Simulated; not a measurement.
# NiS (P6_3/mmc): equation of state

An exercise on one series of results from a longer session: the logs are not shown, and one member is left open.

Program: an electronic-structure code. Level of theory: DFT r²SCAN, scalar-relativistic, plane waves, PAW. These are calculated values, not measurements.

### The structure to begin with

It takes space group P6_3/mmc (No. 194, hexagonal). Conventional cell: a = 3.466 Å, b = 3.466 Å, c = 5.394 Å, α = 90.00°, β = 90.00°, γ = 120.00°. Ni (site symmetry -3m) is surrounded by 6 S at 2.41 Å and 2 Ni at 2.70 Å. Around S (site symmetry -6m2) lie 6 Ni at 2.41 Å.

Coordinates:

```cif
data_structure
_symmetry_space_group_name_H-M 'P6_3/mmc'
_symmetry_Int_Tables_number 194
_cell_length_a 3.4664
_cell_length_b 3.4664
_cell_length_c 5.3944
_cell_angle_alpha 90.000
_cell_angle_beta 90.000
_cell_angle_gamma 120.000
_cell_volume 56.13
loop_
_atom_site_label
_atom_site_type_symbol
_atom_site_symmetry_multiplicity
_atom_site_Wyckoff_symbol
_atom_site_fract_x
_atom_site_fract_y
_atom_site_fract_z
_atom_site_occupancy
Ni1 Ni 2 a 0.00000 0.00000 0.00000 1
S1 S 2 c 0.33333 0.66667 0.25000 1
```

This cell comes from an earlier session at r²SCAN: 14.033 Å³/atom at 0.02 GPa, on a 12×12×6 mesh. The large moments point both ways and cancel.

Volume factors to run: 0.980, 1.020, 0.960, 1.040.

The first run:

File input.yaml:

```yaml
crystal:
  lattice:
    - [3.4431143683, 0.0, 0.0]
    - [-1.7215571842, 2.9818245111, 0.0]
    - [0.0, 0.0, 5.3581467787]
  atoms:
    - { symbol: Ni, position: [0.0, 0.0, 0.0], spin: 1.33 }
    - { symbol: Ni, position: [0.0, 0.0, 0.5], spin: -1.33 }
    - { symbol: S, position: [0.3333333333, 0.6666666667, 0.2500000406] }
    - { symbol: S, position: [0.6666666667, 0.3333333333, 0.7499999594] }
basis:
  ecutwfc: 500
  ecutrho_ratio: 4
kpoints:
  mp_grid: { grid: [12, 12, 6] }
hamiltonian:
  xc: r2scan
scf:
  occupations: { method: gaussian, width: 0.05 }
output:
  forces: true
  stress: true
  eigenvalues: true
  populations: true
magnetization:
  spin_polarized: true
relax:
  f_tol: 0.01
  max_steps: 40
  cell: { stress_tol: 0.1, fix: [volume] }
```

Started as:

```console
> dft run input.yaml --threads 4 --pin off --max-ram 10240MiB --backend cpu --events-out ev --progress --plain --runs-dir out
```

Steps of the session up to this table: At 0.980 of the relaxed volume; At 1.020 of the relaxed volume; At 0.960 of the relaxed volume; Scaling the volume by 1.040.

One table of the session follows, with a row left open; its other results are not shown here.

| volume (Å³/atom) | energy (meV/atom) | pressure (GPa) | gap (eV) | moment of atom 1 (μB) |
| --- | --- | --- | --- | --- |
| 13.472 | 8.57 | 5.05 | 0.58 | 1.15 |
| 13.753 | 2.09 | 2.41 | 0.63 | 1.18 |
| 14.033 | 0.00 | 0.02 | 0.68 | 1.21 |
| 14.314 | ? | ? | ? | ? |
| 14.595 | 7.30 | -4.05 | 0.77 | 1.25 |

Estimate the missing values for volume (Å³/atom) = 14.314.

Worked estimate for «energy (meV/atom)». A straight line through the neighbours (14.033, 0.00) and (14.595, 7.30) gives 0.00 + (7.30 − 0.00) × (14.314 − 14.033) / (14.595 − 14.033) = 3.65; a parabola fitted to 3 rows on both sides gives 1.73.

As computed: energy (meV/atom): 1.86; pressure (GPa): -2.12; gap (eV): 0.73; moment of atom 1 (μB): 1.23. In «energy (meV/atom)» the line misses by +1.79 and the parabola by -0.13.

volume (Å³/atom), energy (meV/atom) and a bar:
```
    13.47        8.6 ##############################
    13.75        2.1 #######
    14.03        0.0 
    14.31        1.9 #######
    14.59        7.3 ##########################
```

Limits of these values: Warnings in the runs' records: stability check not made.

Timing: 5 of the runs behind this (inputs of 4 atoms) took 35 to 44 s of wall time each (median 41 s), on 4 threads of Intel Xeon Platinum 8259CL (Skylake/Cascade Lake). The hosts were shared, and the program was a development build.
